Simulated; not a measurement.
The system is CuO.

```xyz
8
Lattice="2.3418 -1.7113 0.0000 -1.4918 -1.7113 -5.0579 2.3418 5.1339 0.0000" Properties=species:S:1:pos:R:3 pbc="T T T"
Cu    0.0059   -0.6953   -4.8382
Cu    3.1860    2.4066   -0.2196
Cu    1.5778    2.0647   -2.6395
Cu    1.6140   -0.3534   -2.4183
O    -0.0539   -1.8744   -3.5775
O     1.3289    1.3158   -4.0093
O     0.1793   -0.6038   -1.7610
O     2.5875   -0.5489   -0.7679
```

The cell isn't the ideal one: a zone-boundary wave of random shape, sigma 0.4 Å.

Base run:

| Item | Value |
| --- | --- |
| Program | unnamed code |
| Functional | LDA |
| Potentials or basis | built-in PAW |
| Cutoff | 420 eV (not typed: the program's choice for these potentials) |
| k mesh | 9 × 5 × 5 |
| Occupations | fermi-dirac, width 0.05 eV |
| Spin | no spin polarisation |
| Hubbard terms | Cu d U = 6 eV |

Its results: band gap on the k mesh none (metal or under the smearing width); pressure 43.2 GPa; largest force 15.939 eV/Å.

Problem. After a change of settings the same cell gave: band gap on the k mesh none (metal or under the smearing width); pressure 42.5 GPa; largest force 15.758 eV/Å. Which change was it?
A. hubbard terms from Cu d U = 6 eV to Cu d U = 8 eV
B. hubbard terms from Cu d U = 6 eV to Cu d U = 5 eV
C. hubbard terms from Cu d U = 6 eV to none; hubbard projectors from ortho-atomic (the default) to none

Solution. B.

Caveats: the pressure on the cell as given is tens of GPa; the run has no spin polarisation; U without spin polarisation on a metal has little footing; the PAW data sets come from PBE, with cores solved anew for the run's functional, which leaves a small shift of forces and pressure; forces of over 1 eV/Å show positions far from the minimum, so gaps and moduli don't describe the material at rest.

Wall times with 8 atoms in the input: LDA band structure, 39 s; LDA+U band structure (7 runs), 48 to 57 s each. They ran on 4 threads of Arm Neoverse V2. Launch command: `dft run input.yaml --threads 4 --pin off --max-ram 11264MiB --backend cpu --events-out ev --progress --plain --runs-dir out`. The times give a sense of scale, and aren't a controlled comparison. The hosts were shared with other jobs. The program was a development build.
